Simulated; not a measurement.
**CaMn2As2**

**What was measured.** “Antiferromagnetism in trigonal SrMn2As2 and CaMn2As2 single crystals”, 2016, arxiv:1605.02052 reports, for a powder of CaMn2As2 at 300 K: lattice constant a 4.2376 ± 0.0001 Å; lattice constant c 7.0331 ± 0.0002 Å.

The results are compared with them further down.

The computed numbers are results of r²SCAN, scalar-relativistic (collinear spin) in a plane-wave PAW code at 500 eV, Γ-centred 8×8×4 mesh, 0.05 eV Gaussian smearing; PAW files: the program's generated set soft_2.

```
CELL_PARAMETERS angstrom
4.22528 0.00000 0.00000
-2.11264 3.65920 0.00000
0.00000 0.00000 6.96453
ATOMIC_POSITIONS crystal
As 0.66667 0.33333 0.74164
As 0.33333 0.66667 0.25836
Ca 0.00000 0.00000 0.00000
Mn 0.33333 0.66667 0.62021
Mn 0.66667 0.33333 0.37979
```

The chain of runs began from a structure of the Materials Project database, expanded in volume; all values here are this work's own. Such entries can be computed or ordered models and not known phases.

Magnetic state: antiferromagnetic, site spin moments Mn 4.05, -4.05 μB.

The cell above was scaled in volume, and shape and atoms were relaxed at each volume within its symmetry. Energies are counted from the cell above.

Cell and atoms are those of this level's equilibrium.

```json
{"V (Å³/atom)": "20.674", "ΔE (meV/atom)": "6.81", "P from the stress (GPa)": "2.59"}
{"V (Å³/atom)": "21.105", "ΔE (meV/atom)": "1.66", "P from the stress (GPa)": "1.24"}
{"V (Å³/atom)": "21.536", "ΔE (meV/atom)": "0.00", "P from the stress (GPa)": "0.01"}
{"V (Å³/atom)": "21.967", "ΔE (meV/atom)": "1.48", "P from the stress (GPa)": "-1.10"}
{"V (Å³/atom)": "22.397", "ΔE (meV/atom)": "5.82", "P from the stress (GPa)": "-2.10"}
{"V (Å³/atom)": "23.043", "ΔE (meV/atom)": "17.10", "P from the stress (GPa)": "-3.46"}
```

Do the energies and the pressures agree? Compare −ΔE/ΔV between neighbouring points (1 meV/Å³ = 0.1602 GPa) with the mean of their pressures.

```tsv
interval (Å³/atom)	−ΔE/ΔV (GPa)	mean P (GPa)
20.67 to 21.11	1.9	1.9
21.11 to 21.54	0.6	0.6
21.54 to 21.97	-0.5	-0.5
21.97 to 22.40	-1.6	-1.6
22.40 to 23.04	-2.8	-2.8
```
They differ by 0.02 GPa at most.

What do the two routes give for V0, B0 and B0′?

A third-order Birch–Murnaghan fit of the energies: V0 = 21.54 Å³/atom, B0 = 58 GPa, B0′ = 3.9. A polynomial of P in ln V, with B = −dP/d ln V at P = 0: V0 = 21.54 Å³/atom, B0 = 58 GPa, B0′ = 4.0.

The largest spin moment goes from 3.98 to 4.14 μB along the curve.

B0·V0 = 58.5 GPa × 21.54 Å³ = 7.86 eV/atom sets the scale: near the minimum ΔE ≈ ½ B0 V0 x², with x = V/V0 − 1, and a pressure of 0.6 GPa squeezes the volume by about 1 %. At the ends of the curve: x = −4.0 % predicts 6.4 meV/atom and the run gives 6.8; x = +7.0 % predicts 19.1 meV/atom and the run gives 17.1. Compression costs more and expansion less than the parabola says, since the crystal stiffens as it shrinks; B0′ measures that.

The site moments grow with the volume, as the open shell mixes less with its neighbours.

**Against experiment.** A measured lattice constant a of CaMn2As2 is 4.2376 Å (300 K; powder; “Antiferromagnetism in trigonal SrMn2As2 and CaMn2As2 single crystals”, 2016, arxiv:1605.02052); the calculated 4.225 Å misses it by -0.3 %. Against the measured lattice constant c of CaMn2As2, 7.0331 Å (300 K; powder; “Antiferromagnetism in trigonal SrMn2As2 and CaMn2As2 single crystals”, 2016, arxiv:1605.02052), the calculated 6.965 Å is off by -1.0 %. The calculation is for a static lattice, without zero-point motion or thermal expansion.

The run wasn't fully tested for a lower electronic state. Site moments are of spin, integrated over atomic spheres.

Cost: 6 of the runs behind this (inputs of 5 atoms) took 72 s to 2 min of wall time each (median 86 s), on 4 threads of Arm Neoverse V2. Launch command: `dft run input.yaml --threads 4 --pin off --max-ram 7168MiB --backend cpu --events-out ev --progress --plain --runs-dir out`. The hosts were shared with other jobs. The program was a development build.
